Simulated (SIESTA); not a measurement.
SiO2:

```xyz
9
Lattice="4.9166 0.0000 0.0000 -2.4583 4.2579 0.0000 0.0000 0.0000 5.4316" Properties=species:S:1:pos:R:3 pbc="T T T"
Si    2.3049    0.0000    3.6211
Si    1.3058    2.2618    0.0000
Si   -1.1524    1.9961    1.8105
O     3.2409    0.6154    2.4561
O     2.7632    2.4989    0.6455
O     1.3708    1.1435    4.2666
O     0.3049    1.7589    1.1650
O     0.7826    3.6424    4.7861
O    -1.0875    3.1144    2.9756
```

The cell comes from a database or a generator and needn't be the stable form of this composition.

Base run:

```yaml
Program: SIESTA 5.4.2
Functional: RPBE
Potentials_or_basis: PseudoDojo 0.4 standard (PBE files)
Basis: DZP (energy shift 0.003 Ry)
Grid_cutoff: 800 Ry
Energy_shift: 0.003 Ry
k_mesh: 6 × 6 × 5
Occupations: fermi-dirac, width 0.05 eV
Spin: no spin polarisation
```

Its results: band gap on the k mesh 6.22 eV, indirect (least direct gap 6.53 eV); pressure 9.2 GPa; largest force 0.662 eV/Å.

Task: The run is repeated on the same cell with these changes: functional from RPBE to PBE. What comes out?

Result: Band gap on the k mesh 6.03 eV, indirect (least direct gap 6.34 eV); pressure 7.7 GPa; largest force 0.655 eV/Å.

PBE binds more tightly than RPBE, so the same cell stands under less pressure.

Caveats: the basis of atomic orbitals isn't converged, which shifts pressures, moduli and gaps; the potentials were made for another functional, which shifts forces and pressure (some runs).

Wall times with 9 atoms in the input: PBE band structure, 1.9 min; RPBE band structure, 2 min. They ran on one thread of AMD EPYC 7R43 (Zen 3). Each time covers all that its run computed. The hosts were shared, so the times are rough.
